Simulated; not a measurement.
Write the native input for the program that does the following.

- Task: optical spectrum
- Functional: r2SCAN
- Dispersion: D3(BJ)
- Potentials or basis: all-electron LAPW, non-relativistic
- Cutoff: 163 eV (chosen from the basis error)
- Basis error allowed: 0.002 eV/atom
- k mesh: 10 × 10 × 10
- Occupations: gaussian, width 0.01 eV
- Spin: no spin polarisation
- Optics k mesh: 15 × 15 × 15
- Broadening: 0.15 eV
- Kpoints mp grid shift: [0.5, 0.5, 0.5]

Crystal: In.

```
In
1.0
    -1.88253    1.88253    1.88253
     1.88253   -1.88253    1.88253
     1.88253    1.88253   -1.88253
In
1
Cartesian
  0.0000 0.0000 0.0000
```

This isn't the form of In at room conditions, which is tetragonal.

The input as run:

input.yaml

```yaml
crystal:
  lattice: { a: 3.76505048, b: 3.76505048, c: 3.76505048, alpha: 90.0, beta: 90.0, gamma: 90.0 }
  space_group: 229
  setting: { hermann_mauguin: Im-3m }
  reduce_to_primitive: true
  atoms:
    - { symbol: In, position: [0.0, 0.0, 0.0] }
kpoints:
  mp_grid: { grid: [10, 10, 10], shift: [0.5, 0.5, 0.5] }
scf:
  occupations: { method: gaussian, width: 0.01 }
hamiltonian:
  xc: r2scan
  dispersion: d3bj
  pseudopotentials:
    kind: all_electron
    lapw: { basis_error: 0.002 }
    relativity: none
output:
  eigenvalues: true
  optics:
    e_range: [0, 10]
    de: 0.1
    sigma: 0.15
    nscf_kmesh: { grid: [15, 15, 15] }
```

Potentials or basis: all-electron LAPW, non-relativistic.

Run with:

```bash
$ dft run input.yaml --threads 1 --pin off --max-ram 2560MiB --backend cpu --events-out ev --progress --plain --runs-dir out
```

It gave:

- Band gap on the k mesh: none (metal or under the smearing width)

Caveat: local fields are left out; spectra need much finer meshes, so this one isn't converged; independent-particle spectra lack excitons; the intraband (Drude) part of a metal's response may be missing; relativity is left out, which matters for the heavier elements; the dispersion damping was fitted for another functional or another form of the correction.

Run time: 58 s on 1 thread of Intel(R) Xeon(R) Platinum 8175M CPU @ 2.50GHz (Skylake/Cascade Lake) (shared host), peak memory 0.35 GiB.
